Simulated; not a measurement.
# A single-point run on TeO3

Aim: for TeO3, a database entry, slightly rescaled, find whether it is a metal or has a gap, how the charge is shared and how far the cell is from equilibrium. The atoms and the cell stay fixed.

All numbers below are computed with an electronic-structure code (DFT, PBE, no spin polarisation, plane waves, PAW).

### 1 The system as given

It takes space group R-3c (No. 167, trigonal). The conventional cell has a = 4.836 Å, b = 4.836 Å, c = 12.860 Å, α = 90.00°, β = 90.00°, γ = 120.00°. O (site symmetry 2) has 2 Te at 1.83 Å as nearest neighbours. Te (site symmetry -3) has 6 O at 1.83 Å as nearest neighbours.

As a file:

```xyz
8
Lattice="5.1158 0.0000 0.0000 2.8303 4.2616 0.0000 2.8303 1.5179 3.9821" Properties=species:S:1:pos:R:3 pbc="T T T"
O     6.8957    3.1495    0.9955
O     5.5244    4.6090    2.5883
O     6.4386    2.3556    3.3848
O     3.8807    2.6300    2.9866
O     5.2520    1.1705    1.3937
O     4.3378    3.4239    0.5973
Te    0.0000    0.0000    0.0000
Te    5.3882    2.8897    1.9910
```

Its first density is an earlier solution for the same cell, read from a checkpoint.

### 2 The run

input.yaml

```yaml
crystal:
  lattice:
    - [5.11581996, 0.0, 0.0]
    - [2.83031258, 4.26156691, 0.0]
    - [2.83031258, 1.51791711, 3.98207327]
  atoms:
    - { symbol: O, position: [0.85, 0.65, 0.25] }
    - { symbol: O, position: [0.25, 0.85, 0.65] }
    - { symbol: O, position: [0.65, 0.25, 0.85] }
    - { symbol: O, position: [0.15, 0.35, 0.75] }
    - { symbol: O, position: [0.75, 0.15, 0.35] }
    - { symbol: O, position: [0.35, 0.75, 0.15] }
    - { symbol: Te, position: [0.0, 0.0, 0.0] }
    - { symbol: Te, position: [0.5, 0.5, 0.5] }
  symmetry: { tolerance: 0.0003 }
kpoints:
  mp_grid: { grid: [7, 7, 7], shift: [0, 0, 0] }
  band_path:
    path:
      - [0.0, 0.0, 0.0]
      - [-0.5, -0.5, -0.5]
      - [-0.5, -0.23736126, -0.76263874]
      - [-0.23736126, 0.23736126, -0.5]
      - [0.0, 0.0, -0.5]
      - [0.0, 0.0, 0.0]
      - [0.0, 0.36868063, -0.36868063]
      - [-0.36868063, 0.0, -0.63131937]
      - [-0.5, 0.0, -0.5]
      - [0.0, 0.0, 0.0]
    npoints: 6
magnetization:
  spin_polarized: false
scf:
  occupations: { method: fermi_dirac }
  lower_state_search: "off"
  max_iter: 200
hamiltonian:
  pseudopotentials: { kind: paw }
  xc: pbe
basis:
  ecutwfc: 420
  fft_grid_basis: typed
output:
  forces: true
  stress: true
  eigenvalues: true
  bader: true
  populations: true
  elf: true
  write_potential: true
  volumetric_format: npy
  dos:
    e_range: [-12, 8]
    de: 0.05
    projected: { site_lists: { O: [O], Te: [Te] } }
checkpoint:
  read: saved_state
```

Log:

```text
Warning: crystal.lattice misses the space group found at crystal.symmetry.tolerance 3.0e-4 in a digit that the deck types, which is why this is a warning: making the lattice exact moves one of its numbers by a whole unit of that number's last typed decimal, or more. The operation that it misses by the most changes a squared length by the fraction 1.87e-6. The run uses the lattice that is a stretch of the typed one, with no rotation, onto the one that keeps every operation to a double's rounding (on a very oblique basis the stretch itself rounds by more); the deck's lattice vector that moved farthest moved by 2.60e-6 Å. To run the lattice as typed, set crystal.symmetry.tolerance under 4.31e-7, the least fraction by which an operation that the lattice misses changes a squared length (the same key also sets how far an atom may lie from its image, so lowering it can lose operations that the atoms keep only within it), or set crystal.symmetry.detect: false (a key that needs symmetry detection or time reversal refuses this as the deck is read). crystal.lattice made exact, in Å and degrees: [[5.1158213701232995, -7.394673190836374e-7, -5.094934471191418e-7], [2.830312744157508, 4.261567559158251, -7.859189871010753e-7], [2.8303127441573372, 1.5179166068474892, 3.9820707221153424]]. Pasted over the deck's crystal.lattice, beside positions in fractional coordinates, it runs the same cell (given as lengths and angles, that cell in the form's own orientation, a rigid turn of the misfit's size from the one run here, for which a checkpoint.post_process_only pass over this run's state can be refused: where this run relaxes nothing, give such a pass this deck's own crystal.lattice, as typed; behind a relaxation, as crystal.lattice, the state's own cell, identity.cell in its checkpoint.json), and a matrix so pasted ends this notice, except on a very skew basis of the lattice, where the rounding of the pasted numbers themselves can read as a misfit: the cell is then moved again, and that move is told again. The lattice as run is in this notice's lattice.as_run_ang field (Run.prep()["deck_notices"] in Python, the deck_notice line of an events file, deck_notices of dft run --dry-run=json, or deck_notices in record.json in the deck's checkpoint.write directory).
Warning: checkpoint.read: basis.xc_grid differs: saved 1, current 2 (points along each axis for each point of the dense box; where the key is left out runs that use forces, runs that use the stress, dielectric runs by a finite field, finite-displacement phonons, runs of phonons.displacement_patterns under a GGA or a meta-GGA, phonons by method: dfpt, dielectric runs by the response, runs on support functions, runs on PAW files under a meta-GGA or a hybrid on one, runs at kind: all_electron or under a hybrid on a GGA, runs under a text's formulas of a gradient, and runs on PAW files that evaluate rPW86 or Becke's exchange or LYP's correlation can take a finer level, which can go by the root key accuracy; a number is taken as typed: the saved number, typed, holds this deck to the state's level, where the deck is accepted there); the SCF iterates at this deck's level from the saved density; a trajectory continued from that state goes on on another energy surface; basis.xc_grid: 1, typed and accepted, keeps it on the saved one
Warning: RAYON_NUM_THREADS=1 ignored (pool sized by the plan → 1); use --threads N
Engine: dft, aarch64-unknown-linux-gnu
Pseudopotentials: kind: paw
Pseudopotential: O, paw, valence charge 6, recommended cutoff 420 eV (normal), O.paw
Pseudopotential: Te, paw, valence charge 16, recommended cutoff 420 eV (normal), Te.paw
Functional definition: PBE
  parameter kappa = 0.804
  parameter beta = 0.06672455060314922
  exchange = pbe_x(kappa = kappa, mu = beta*pi^2/3)
  correlation = pbe_c(beta = beta)
Crystal: 8 atoms, lattice volume = 86.815 Å³
Basis set: ecut = 420 eV, 1683 PW (Γ), exchange–correlation on 72×72×72 points (8 copies of the dense FFT grid, shifted against one another)
Bands: 42, of which v1, the nominal top of the filled ones, is band 34 counted from 1 (33 counted from 0)
Symmetry: 12 space group operations
Space group: R-3c (ITA 167), of the structure as read, at distance tolerance 1.3e-3 Å
k-points: 44 of 343
Non-local potential: O, projectors of the file, l = 0: 2, l = 1: 2, l = 2: 1
Non-local potential: Te, projectors of the file, l = 0: 2, l = 1: 2, l = 2: 2, l = 3: 2
PAW form: soft (Blöchl's): semilocal exchange-correlation on the pseudo side does not see the compensation charge
PAW one-centre angular grid: O, 110 points (default); XC on 64 Gauss nodes
PAW one-centre angular grid: Te, 590 points (default); XC on 64 Gauss nodes
Initial density: read from a saved state, or passed on in memory by an earlier SCF of this step, an earlier step, the calling program or the single point that the run made first
Initial wavefunctions: pseudopotential atomic-orbital guess
Functional: x = pbe(κ = 0.804, μ = 0.2195149727645171), c = pbe(β = 0.06672455060314922)
iter 1 solved again at ethr=2.27e-7 eV; its pass at ethr=3.10e-3 eV (dr2=1.55e-4 eV) is discarded
SCF iter   1: F=—  HF=-17353.558848 eV  |F-HF|=—  |Δ(HF+E_count)|=         —  Δρ=1.07e-3  dr2=1.51e-4  ethr=2.27e-7  ⟨swp⟩=2.8  Hψ=12901  notcnv=0
preconditioner: auto → Resta (q_TF=auto, 2.619 Å⁻¹)  ε∞=3.7  [insulator: Δε(μ)=2.204 eV  Ē_g=16.861 eV  σ=0.100 eV  W_gap=1.00  n_scr=26 (ndim 8)  ℏωp=27.6 eV  f_vac=0.089  D(μ)=0.00/eV (n_scr^D=0)  ε∞_Penn≈3.7]
SCF iter   2: F=—  HF=-17353.561292 eV  |F-HF|=—  |Δ(HF+E_count)|=   2.44e-3  Δρ=5.55e-4  dr2=5.08e-5  ethr=2.22e-7  ⟨swp⟩=2.8  Hψ=2807  notcnv=0
SCF iter   3: F=—  HF=-17353.562181 eV  |F-HF|=—  |Δ(HF+E_count)|=   8.89e-4  Δρ=3.71e-5  dr2=1.10e-6  ethr=7.46e-8  ⟨swp⟩=2.0  Hψ=2904  notcnv=0
SCF iter   4: F=—  HF=-17353.562183 eV  |F-HF|=—  |Δ(HF+E_count)|=   1.52e-6  Δρ=1.79e-5  dr2=1.27e-7  ethr=1.47e-10  ⟨swp⟩=12.1  Hψ=13839  notcnv=0
SCF iter   5: F=-17353.562183 eV  HF=-17353.562183 eV  |F-HF|=7.11e-9  |Δ(HF+E_count)|=   5.15e-7  Δρ=5.21e-6  dr2=2.15e-8  ethr=1.47e-10  ⟨swp⟩=9.1  Hψ=11460  notcnv=0
SCF 1 converged in 5 iterations: F = -17353.562183 eV  dr2 = 2.15e-8
NSCF: frozen V_eff on 55 k-points
SCF converged after 5 iterations
Free energy (F): -17353.562183 eV
Harris-Foulkes:  -17353.562183 eV  (|F-HF|=7.11e-9)
Internal energy: -17353.562181 eV  (E = F + TS)
E sigma→0 (E₀):  -17353.562182 eV
Entropy (-TS):   -0.000002 eV (-0.000 meV/atom)
Fermi energy:    10.596814 eV
--- Per-component energies (eV) ---
  E_band       = -481.675937
  E_kinetic    = 1456.035744
  E_local      = -4655.891759  (includes V_loc(G=0)·N_el)
  E_nonlocal   = -322.829799
  E_hartree    = 2412.513302
  E_xc         = -694.186328
  E_vxc        = -778.856063  (∫ρ·V_xc dr)
  E_paw        = -10296.264434  (= ΣΔE_a)
  E_vpaw       = -1005.179600  (= ΣTr[D̂ρ^β])
  E_aug_tail   = 0.014499  (compensation charges beyond the density's cutoff)
  E_ewald      = -5252.953406
  E_smearing   = -0.000002  (= −TS)
  E_closure    = -0.000000  (closes the sum)
  Σ components = -17353.562183   (vs F -17353.562183, Δ=0.00e0)
--- Forces (eV/Å), atoms counted from 1 ---
  atom   1  O      0.84152248    -1.56910610     0.00000010
  atom   2  O      0.00000000     1.01021013    -1.46619560
  atom   3  O     -0.84152248     0.55889597     1.46619550
  atom   4  O     -0.84152248     1.56910610    -0.00000010
  atom   5  O     -0.00000000    -1.01021013     1.46619560
  atom   6  O      0.84152248    -0.55889597    -1.46619550
  atom   7  Te    -0.00000000     0.00000000    -0.00000000
  atom   8  Te     0.00000000     0.00000000     0.00000000
  max |Σ_I F_I| component: 2.22e-16 eV/Å
--- Stress (GPa, compression-positive) ---
       39.987686      -2.541025      -1.750768
       -2.541025      43.362921      -0.938949
       -1.750768      -0.938949      44.078753
  P = ⅓ Tr σ = 42.4765 GPa (424.765 kbar)
--- Band table (eV; the first three rows and the last of 44) ---
  k-point 0: bands = ["-28.5765", "-28.5765", "-28.4854", "-28.4854", "-28.2964", "-28.2964", "-28.2713", "-28.2713", "-28.2592", "-28.2395", "-12.7140", "-9.3928", "-9.1389", "-9.1389", "-7.1328", "-7.1328", "-5.4107", "0.7523", "0.7523", "1.0001", "5.0886", "5.3774", "5.3774", "6.7181", "6.7990", "6.7990", "7.1894", "7.7987", "7.7987", "8.0705", "8.3831", "8.3831", "9.3536", "9.3536", "11.5548", "16.7078", "16.7078", "17.1886", "18.5850", "19.6024", "20.5387", "23.0545"]
  k-point 1: bands = ["-28.5719", "-28.5719", "-28.4898", "-28.4898", "-28.2953", "-28.2953", "-28.2727", "-28.2727", "-28.2582", "-28.2404", "-12.6029", "-9.5377", "-9.2613", "-9.0701", "-7.2866", "-7.2832", "-4.9744", "0.4300", "1.0437", "1.2345", "5.2067", "5.3485", "5.5290", "6.3712", "6.3950", "6.8535", "7.4111", "7.6915", "7.8546", "8.0665", "8.2369", "8.3556", "9.2339", "9.3126", "11.7881", "16.4515", "16.9739", "17.5768", "18.9878", "19.6629", "20.5341", "22.6413"]
  k-point 2: bands = ["-28.5591", "-28.5591", "-28.5023", "-28.5022", "-28.2921", "-28.2921", "-28.2766", "-28.2766", "-28.2554", "-28.2431", "-12.2751", "-10.2653", "-9.0346", "-8.8667", "-7.6795", "-7.6584", "-3.9767", "-0.4298", "1.8264", "1.9321", "5.1057", "5.3762", "5.4530", "5.8712", "5.9855", "6.7024", "7.4726", "7.4919", "8.0017", "8.0198", "8.2550", "8.3911", "8.9847", "9.1680", "12.3707", "15.6367", "17.7547", "18.5754", "19.8663", "19.9710", "20.6291", "21.8967"]
  k-point 43: bands = ["-28.5459", "-28.5403", "-28.5207", "-28.5154", "-28.2876", "-28.2863", "-28.2831", "-28.2815", "-28.2497", "-28.2485", "-11.5344", "-11.3373", "-8.8506", "-8.5717", "-8.0673", "-8.0209", "-2.0267", "-1.5888", "2.4052", "3.0059", "3.8472", "4.0138", "5.8002", "5.8433", "6.4677", "6.7977", "6.9810", "7.0669", "7.6253", "7.6730", "8.5716", "8.6549", "8.6866", "8.7380", "14.5234", "14.9267", "19.4182", "19.9428", "20.0507", "20.3321", "20.4019", "21.0126"]
--- Löwdin populations: 8 sites ---
  site symbol       q [e]
     0      O      6.9069
     1      O      6.9069
     2      O      6.9069
     3      O      6.9069
     4      O      6.9069
     5      O      6.9069
     6     Te     12.9648
     7     Te     12.9648
  spilling = 0.009246 (of n_electrons = 68.000000)
--- Bader charges: 8 sites ---
  site symbol  charge [e]  shift [e]
     0      O     -1.2412     0.0114
     1      O     -1.2412     0.0114
     2      O     -1.2412     0.0114
     3      O     -1.2412     0.0114
     4      O     -1.2412     0.0114
     5      O     -1.2412     0.0114
     6     Te      3.7237     0.0342
     7     Te      3.7237     0.0342
  estimated error of the sums over rays = 9.7e-4 e
```

Wall time 75 s (1 thread, shared host); peak memory 0.43 GiB.

### 3 Forces on the atoms, stress on the cell

Sizes of the largest forces and where they point against the nearest neighbour:

```tsv
atom	force (eV/Å)	nearest	distance (Å)	direction
O3	1.781	Te7	1.83	(others are as near)
O5	1.781	Te8	1.83	(others are as near)
O6	1.781	Te7	1.83	(others are as near)
O1	1.781	Te7	1.83	(others are as near)
O2	1.781	Te8	1.83	(others are as near)
O4	1.781	Te7	1.83	(others are as near)
```

Diagonalising the stress gives 37.98, 44.73, 44.73 GPa, so P = 42.48 GPa (positive in compression).

### 4 The band path (bands.tsv)

Levels near the valence-band top on the mesh at the path's corners (eV):

```tsv
point	band 32	band 33	band 34	band 35	band 36
Γ	-0.97	0.00	0.00	2.20	7.35
T	-0.63	-0.63	-0.63	5.21	5.21
H2	-1.09	-0.61	-0.61	5.72	5.72
H0	-1.09	-0.61	-0.61	5.72	5.72
L	-0.80	-0.55	-0.55	4.51	4.51
Γ	-0.97	0.00	0.00	2.20	7.35
S0	-1.06	-0.81	-0.41	5.39	5.63
S2	-1.06	-0.81	-0.41	5.39	5.63
F	-1.08	-1.05	-0.17	5.13	7.55
Γ	-0.97	0.00	0.00	2.20	7.35
```

The same bands between the corners:

```
distance (1/Å)  band 34  band 35
          0.00     0.00     2.20
          0.24    -0.13     2.68
          0.49    -0.39     3.79
          0.73    -0.63     5.21
          0.96    -0.65     5.40
          1.19    -0.64     5.75
          1.42    -0.61     5.72
          1.61    -0.44     5.42
          1.80    -0.44     5.42
          2.00    -0.61     5.72
          2.20    -0.61     5.22
          2.41    -0.60     4.71
          2.62    -0.55     4.51
          2.88    -0.26     3.28
          3.14    -0.06     2.51
          3.40     0.00     2.20
          3.72    -0.07     2.61
          4.04    -0.35     3.74
          4.36    -0.41     5.39
          4.53    -0.52     5.40
          4.70    -0.52     5.40
          4.88    -0.41     5.39
          4.99    -0.28     5.24
          5.10    -0.20     5.16
          5.22    -0.17     5.13
          5.52    -0.27     3.97
          5.81    -0.11     2.68
          6.11     0.00     2.20
```

### 5 Total and projected density of states

States per cell by energy window, from dos.tsv and pdos.tsv (tetrahedra; eV from the Fermi level):

```tsv
from	to	total	O p	Te p
-10.0	-9.0	1.44	0.97	0.41
-9.0	-8.0	1.97	1.34	0.44
-8.0	-7.0	1.21	0.85	0.20
-7.0	-6.0	1.35	1.02	0.17
-6.0	-5.0	3.54	3.13	0.17
-5.0	-4.0	4.36	3.88	0.16
-4.0	-3.0	5.42	5.06	0.06
-3.0	-2.0	9.21	8.87	0.06
-2.0	-1.0	3.60	3.51	0.02
-1.0	0.0	0.00	0.00	0.00
0.0	1.0	0.00	0.00	0.00
1.0	2.0	0.26	0.10	0.01
2.0	3.0	0.59	0.21	0.04
3.0	4.0	1.01	0.36	0.07
4.0	5.0	1.14	0.37	0.14
```

On the mesh the valence top lies at -1.24 eV and the conduction bottom at 0.96 eV on this scale.

### 6 Charges

Gathered by element (positive charge: electrons given up): Löwdin charges also hold the electrons that the projection spills.

```tsv
element	atoms	Bader charge (e)	Bader volume (Å³)	Löwdin charge (e)
O	6	-1.24	12.1	-0.91
Te	2	+3.72	7.2	+3.04
```

Löwdin charges rest on a small set of atomic orbitals that misses 0.9 % of the electrons, so they need not add up to the cell's charge and can differ from Bader's even in sign.

### 7 Fields in real space

Maps in the plane spanned by b and c at height 0.250 along a (axes of the input's cell), one cell: b runs left to right (16 points from zero), c bottom to top (16 points), 56° apart. Inside the augmentation spheres the fields are the smooth ones.

Valence density. Values in e/Å³, 16 rows by 16 columns:
```
0.38 0.28 0.27 0.27 0.21 0.13 0.07 0.05 0.05 0.08 0.12 0.19 0.27 0.40 0.52 0.51
0.37 0.36 0.49 0.73 0.75 0.47 0.23 0.11 0.09 0.12 0.22 0.37 0.48 0.48 0.46 0.42
0.33 0.36 0.62 1.34 2.17 1.69 0.76 0.31 0.17 0.19 0.37 0.82 1.30 1.19 0.74 0.45
0.35 0.27 0.48 1.30 3.33 4.01 2.20 0.82 0.35 0.27 0.48 1.30 3.33 4.01 2.20 0.82
0.59 0.23 0.26 0.69 2.17 4.21 3.48 1.58 0.66 0.40 0.48 1.19 4.01 7.08 5.88 2.24
1.17 0.29 0.15 0.26 0.75 1.91 2.57 1.71 0.88 0.52 0.46 0.74 2.20 5.88 7.71 4.67
1.59 0.41 0.13 0.10 0.21 0.52 0.93 0.98 0.72 0.51 0.42 0.45 0.82 2.24 4.67 4.39
1.02 0.39 0.13 0.06 0.07 0.14 0.26 0.37 0.39 0.38 0.37 0.33 0.35 0.59 1.17 1.59
0.39 0.23 0.10 0.04 0.03 0.04 0.08 0.13 0.19 0.28 0.36 0.36 0.27 0.23 0.29 0.41
0.13 0.10 0.06 0.03 0.02 0.02 0.03 0.06 0.12 0.27 0.49 0.62 0.48 0.26 0.15 0.13
0.06 0.04 0.03 0.02 0.01 0.01 0.02 0.04 0.09 0.27 0.73 1.34 1.30 0.69 0.26 0.10
0.07 0.03 0.02 0.01 0.01 0.01 0.02 0.03 0.07 0.21 0.75 2.17 3.33 2.17 0.75 0.21
0.14 0.04 0.02 0.01 0.01 0.02 0.02 0.03 0.05 0.13 0.47 1.69 4.01 4.21 1.91 0.52
0.26 0.08 0.03 0.02 0.02 0.02 0.02 0.03 0.04 0.07 0.23 0.76 2.20 3.48 2.57 0.93
0.37 0.13 0.06 0.04 0.03 0.03 0.03 0.03 0.04 0.05 0.11 0.31 0.82 1.58 1.71 0.98
0.39 0.19 0.12 0.09 0.07 0.05 0.04 0.04 0.04 0.05 0.09 0.17 0.35 0.66 0.88 0.72
```

ELF. Values, 16 rows by 16 columns:
```
0.18 0.14 0.25 0.44 0.43 0.21 0.05 0.02 0.02 0.05 0.12 0.17 0.16 0.17 0.22 0.23
0.17 0.24 0.51 0.71 0.76 0.66 0.33 0.08 0.05 0.12 0.35 0.52 0.52 0.35 0.21 0.19
0.17 0.26 0.61 0.78 0.81 0.82 0.72 0.33 0.10 0.17 0.52 0.73 0.79 0.76 0.54 0.25
0.22 0.16 0.52 0.79 0.76 0.73 0.79 0.62 0.22 0.16 0.52 0.79 0.76 0.73 0.79 0.62
0.55 0.12 0.23 0.70 0.81 0.72 0.74 0.73 0.37 0.17 0.35 0.76 0.73 0.33 0.53 0.79
0.79 0.33 0.06 0.37 0.76 0.82 0.80 0.75 0.46 0.22 0.21 0.54 0.79 0.53 0.33 0.74
0.86 0.65 0.11 0.06 0.43 0.72 0.77 0.70 0.44 0.23 0.19 0.25 0.62 0.79 0.74 0.81
0.87 0.76 0.30 0.03 0.07 0.33 0.47 0.42 0.27 0.18 0.17 0.17 0.22 0.55 0.79 0.86
0.76 0.71 0.41 0.05 0.01 0.04 0.09 0.10 0.09 0.14 0.24 0.26 0.16 0.12 0.33 0.65
0.30 0.41 0.24 0.05 0.01 0.01 0.01 0.03 0.07 0.25 0.51 0.61 0.52 0.23 0.06 0.11
0.03 0.05 0.05 0.02 0.00 0.00 0.01 0.02 0.10 0.44 0.71 0.78 0.79 0.70 0.37 0.06
0.07 0.01 0.01 0.00 0.00 0.00 0.01 0.01 0.07 0.43 0.76 0.81 0.76 0.81 0.76 0.43
0.33 0.04 0.01 0.00 0.00 0.01 0.01 0.01 0.03 0.21 0.66 0.82 0.73 0.72 0.82 0.72
0.47 0.09 0.01 0.01 0.01 0.01 0.01 0.01 0.02 0.05 0.33 0.72 0.79 0.74 0.80 0.77
0.42 0.10 0.03 0.02 0.01 0.01 0.01 0.01 0.01 0.02 0.08 0.33 0.62 0.73 0.75 0.70
0.27 0.09 0.07 0.10 0.07 0.03 0.02 0.01 0.01 0.02 0.05 0.10 0.22 0.37 0.46 0.44
```

Atoms within 0.2 Å of the plane, in fractions of b and c: O at (0.85, 0.65).

Scans along the contacts give these minima of the density:

```tsv
contact	length (Å)	minimum at (fraction)	density (e/Å³)	ELF
O1–Te7	1.825	deep in a PAW sphere	–	–
```

```
fraction  O1–Te7
     0.2    4.76
     0.3    2.72
     0.4    1.52
     0.5    1.11
     0.6    1.88
     0.7    5.23
     0.8    10.7
```

(Smooth valence density in e/Å³ at fractions of each contact.)

### 8 Summary of results

```
                                      quantity                value
                                 largest force      1.781 eV/Å on O
                                      pressure             42.5 GPa
formation energy (elements from separate runs)        -0.48 eV/atom
                           gap (mesh and path)      2.20 eV, direct
                                 Bader charges  O -1.24, Te +3.72 e
```

In words: There is a gap of 2.20 eV, direct at the points sampled; within 0.7 eV of the edges the states project mainly on O p (98 %) below and O p (41 %), Te s (38 %) and O s (16 %) above. Gaps from semilocal functionals tend to lie below the measured ones. By Bader's partition Te gives up most (+3.72 e) and O takes most (-1.24 e). Against the elements' reference phases (O2 molecule, Te trigonal tellurium; separate runs with the same functional) the formation energy is -0.48 eV per atom, so it holds against falling apart into elements. With forces up to 1.78 eV/Å (on O), a relaxation would move the atoms.

Caveats: atoms or cell far from equilibrium.
